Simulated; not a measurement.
## Debugging a calculation of SnAu$_{5}$

Someone meant to compute SnAu$_{5}$ with PBEsol, plane waves and PAW and wrote this input.

```yaml
crystal:
  lattice:
    - [2.5459997064, 1.4699336158, 4.77767]
    - [-2.5459997064, 1.4699336158, 4.77767]
    - [0.0, -2.9398672317, 4.77767]
  atoms:
    - { symbol: Sn, position: [0.0, 0.0, 0.0] }
    - { symbol: Au, position: [0.6693, 0.6693, 0.6693] }
    - { symbol: Au, position: [0.3307, 0.3307, 0.3307] }
    - { symbol: Au, position: [0.5, 0.17365, 0.82635] }
    - { symbol: Au, position: [0.82635, 0.5, 0.17365] }
    - { symbol: Au, position: [0.17365, 0.82635, 0.5] }
basis:
  ecutwfc: 420
kpoints:
  mp_grid: { grid: [1, 1, 1] }
hamiltonian:
  xc: pbesol
scf:
  occupations: { method: gaussian, width: 0.1 }
output:
  forces: true
  stress: true
  eigenvalues: true
```

Command:

```bash
dft run input.yaml --threads 1 --pin off --max-ram 2560MiB --backend cpu --events-out ev --progress --plain --runs-dir out
```

The program printed (HF is the Harris–Foulkes energy, dr2 the density residual in eV):

```text
Pseudopotential: Sn, paw, valence charge 14, recommended cutoff 420 eV (normal)
Pseudopotential: Au, paw, valence charge 19, recommended cutoff 420 eV (normal)
Crystal: 6 atoms, lattice volume = 107.281 Å³
Basis set: ecut = 420 eV, 2121 PW (Γ), exchange–correlation on 80×80×80 points (8 copies of the dense FFT grid, shifted against one another)
Bands: 66, of which v1, the nominal top of the filled ones, is band 55 counted from 1 (54 counted from 0)
Symmetry: 6 space group operations
Space group: R32 (ITA 155), of the structure as read, at distance tolerance 4.8e-5 Å
k-points: 1
PAW frozen core: Sn, regenerated for the run's functional, and the local potential with it (the file was generated under x = pbe(κ = 0.804, μ = 0.2195), c = pbe(β = 0.0667))
PAW frozen core: Au, regenerated for the run's functional, and the local potential with it (the file was generated under x = pbe(κ = 0.804, μ = 0.2195), c = pbe(β = 0.0667))
Initial density: superposition of atomic densities, corrected by the library's trained network
SCF iter   1: HF=-70975.866459 eV  Δρ=4.13e-2  dr2=2.80e0
SCF iter   2: HF=-70975.202852 eV  Δρ=2.01e-2  dr2=5.71e-1
SCF iter   3: HF=-70975.038338 eV  Δρ=5.32e-3  dr2=3.67e-2
SCF iter   4: HF=-70975.029728 eV  Δρ=1.27e-3  dr2=2.24e-3
SCF iter   5: HF=-70975.029430 eV  Δρ=5.49e-4  dr2=3.28e-4
SCF iter   6: HF=-70975.029362 eV  Δρ=1.07e-4  dr2=1.13e-5
SCF iter   7: HF=-70975.029284 eV  Δρ=1.98e-5  dr2=4.91e-7
SCF iter   8: F=-70975.029283 eV  HF=-70975.029283 eV  Δρ=5.52e-6  dr2=3.07e-8
SCF 1 converged in 8 iterations: F = -70975.029283 eV  dr2 = 3.07e-8
SCF converged after 8 iterations
Free energy (F): -70975.029283 eV
E sigma→0 (E₀):  -70974.983867 eV
Entropy (-TS):   -0.090832 eV (-15.139 meV/atom)
Fermi energy:    20.506816 eV
--- Forces (eV/Å), atoms counted from 1 ---
  atom   1  Sn    -0.00000000     0.00000000    -0.00000000
  atom   2  Au    -0.00000000     0.00000000    -0.08204628
  atom   3  Au    -0.00000000    -0.00000000     0.08204628
  atom   4  Au    -0.45150302     0.78202618     0.00000000
  atom   5  Au    -0.45150302    -0.78202618    -0.00000000
  atom   6  Au     0.90300605    -0.00000000     0.00000000
--- Stress (GPa, compression-positive) ---
       13.157869       0.000000       0.000000
       -0.000000      13.157869       0.000000
       -0.000000       0.000000       5.818803
  P = ⅓ Tr σ = 10.7115 GPa (107.115 kbar)
```

Task: What is the cause?
A. An atom left out of the cell, with fixed occupations
B. No empty bands beside a smearing
C. A key that the program doesn't know
D. An SCF threshold too tight for the iterations allowed
E. One k-point for a metal

Result: E. One point can't sample a Fermi surface. The cure is a converged mesh.

The change to the input:

```diff
 kpoints:
-  mp_grid: { grid: [1, 1, 1] }
+  mp_grid: { grid: [12, 12, 12] }
```

The mended run converges, with a largest force of 0.079 eV/Å, a pressure of -0.03 GPa. The faulty run's energy lay 1.77 eV per atom higher.

The mended run took 3.7 min on 1 thread of AMD EPYC 7R43 64-Core Processor (Zen 3), with other jobs on the host, peak memory 1.1 GiB.